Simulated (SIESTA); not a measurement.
Crystal: Cu3Pd.

```xyz
4
Lattice="3.6900 0.0000 0.0000 0.0000 3.6900 0.0000 0.0000 0.0000 3.6900" Properties=species:S:1:pos:R:3 pbc="T T T"
Pd    0.0000    0.0000    0.0000
Cu    1.8450    1.8450    0.0000
Cu    1.8450    0.0000    1.8450
Cu    0.0000    1.8450    1.8450
```

Base run:

| Item | Value |
| --- | --- |
| Program | SIESTA 5.4.2 |
| Functional | PBE |
| Potentials or basis | PseudoDojo 0.4 standard (PBE files) |
| Basis | DZP (energy shift 0.003 Ry; two zetas on semicore shells) |
| Grid cutoff | 800 Ry |
| Energy shift | 0.003 Ry |
| k mesh | 7 × 7 × 7 |
| Occupations | fermi-dirac, width 0.05 eV |
| Spin | no spin polarisation |

Its results: band gap on the k mesh none (metal or under the smearing width); pressure 4.4 GPa.

Task: The run is repeated on the same cell with these changes: functional from PBE to PBEsol; potentials or basis from PseudoDojo 0.4 standard (PBE files) to PseudoDojo 0.4 standard (PBEsol files). What comes out?

Result: Band gap on the k mesh none (metal or under the smearing width); pressure -4.4 GPa.

Caveats: short orbitals over semicore shells can move pressures by several GPa; the basis of atomic orbitals isn't converged, which shifts pressures, moduli and gaps.

Wall-clock times with 4 atoms in the input: PBE single point, 99 s on one thread of Intel Xeon Platinum 8488C (Sapphire Rapids); PBEsol single point, 3 min on one thread of AMD EPYC 7R43 (Zen 3). Launch command: `siesta Cu3Pd.fdf > Cu3Pd.out 2>&1`. The times give a sense of scale, and aren't a controlled comparison. The hosts were shared with other jobs.
